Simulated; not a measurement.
Input and command of a calculation (plane waves; scalar-relativistic PAW potentials unless the input names others):

```yaml
crystal:
  lattice:
    - [2.8363427619, -0.1132176851, -0.0146446169]
    - [-1.5162207724, 2.23164601, 0.0247805913]
    - [-0.04813315, 0.0662578236, 10.3893878584]
  atoms:
    - { symbol: Al, position: [0.000841404, 0.0003889743, 8.5855e-06] }
    - { symbol: Al, position: [0.3425343966, 0.656856132, 0.2493697278] }
    - { symbol: Al, position: [-0.0007580126, -0.000262408, 0.5000081488] }
    - { symbol: Al, position: [0.6573822119, 0.3430173017, 0.7506135379] }
basis:
  ecutwfc: 420
kpoints:
  mp_grid: { grid: [12, 12, 4] }
hamiltonian:
  xc: pbesol
scf:
  occupations: { method: fermi_dirac, width: 0.3 }
  n_extra_bands: 0
  max_iter: 100
output:
  forces: true
  eigenvalues: true
  stress: true
```

```bash
dft run input.yaml --threads 2 --pin off --max-ram 5120MiB --backend cpu --events-out ev --progress --plain --runs-dir out
```

**Question.** What will the program do with this input?

**Answer.** The program refuses it, because of too few bands (scf.n_extra_bands: not typed → 0). Also changed, but not at fault: scf.occupations: {"method": "gaussian", "width": 0.15} → {"method": "fermi_dirac", "width": 0.3}. With the sound run's settings it is accepted.

Abridged log:
```
Error: inconsistent input (scf.n_extra_bands, scf.occupations.method): n_bands = 6 leaves no empty band above the 6 bands per channel that the deck's 12 electrons occupy, and the occupations search for the Fermi level (a smearing at a finite width, or tetrahedra): a level found among occupied bands alone can fill a metal as an insulator; raise scf.n_extra_bands until at least 7 bands are solved (omitted, it auto-derives to 11) (see scf.n_extra_bands in the input reference)
```